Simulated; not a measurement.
**Sr: the effect of functional**

The system is Sr.

```
CELL_PARAMETERS angstrom
0.00000 3.10202 3.10202
3.10202 0.00000 3.10202
3.10202 3.10202 0.00000
ATOMIC_POSITIONS crystal
Sr 0.00000 0.00000 0.00000
```

The cell isn't the ideal one: volume scaled by 1.06.

Alike in all runs:

* Program: an electronic-structure code
* Task: single point
* Potentials or basis: all-electron LAPW, scalar-relativistic
* Cutoff: 66 eV (chosen from the basis error)
* Basis error allowed: 0.001 eV/atom
* k mesh: 8 × 8 × 8
* Occupations: fermi-dirac, width 0.05 eV
* Spin: no spin polarisation

```tsv
functional	pressure (GPa)
LDA	?
PBEsol	-1.4
r2SCAN	-0.6
```

Q: What does the run with functional LDA give?

A: Pressure -2.0 GPa.

Timing: 3 timed runs behind this needed 1.4 to 2.7 s of wall time each, on one thread of Arm Neoverse V1. The hosts were shared with other jobs. The program was a development build.
